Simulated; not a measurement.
Input and command of a plane-wave DFT calculation:

```yaml
crystal:
  lattice:
    - [0.0, 2.0850809807, 2.0850809807]
    - [2.0850809807, 0.0, 2.0850809807]
    - [2.0850809807, 2.0850809807, 0.0]
  atoms:
    - { symbol: Pt, position: [0.0, 0.0, 0.0] }
    - { symbol: H, position: [0.5, 0.5, 0.5] }
basis:
  ecutwfc: 500
kpoints:
  mp_grid: { grid: [14, 14, 14] }
hamiltonian:
  xc: r2scan
scf:
  occupations: { method: gaussian, width: 0.1 }
output:
  forces: true
  stress: true
  eigenvalues: true
relax:
  adjacent_minimum: "off"
  f_tol: 0.025
  max_steps: 70
  cell: { stress_tol: 0.12 }
```

```bash
dft run input.yaml --threads 2 --pin off --max-ram 5120MiB --backend cpu --events-out ev --progress --plain --runs-dir out
```

Processor: Intel(R) Xeon(R) 6975P-C (Granite Rapids), 2 threads, on a host shared with other jobs.

Task: Estimate time, memory and problem size.

Result: About 4 s on 2 threads of Intel(R) Xeon(R) 6975P-C (Granite Rapids), with other jobs on the host, peak memory 0.4 GiB. It solves 14 bands at 104 k points (the mesh reduced by the symmetry that the task leaves, which can be less than the crystal's) with about 459 plane waves (on the last cell), in 21 SCF iterations over 4 ionic steps.
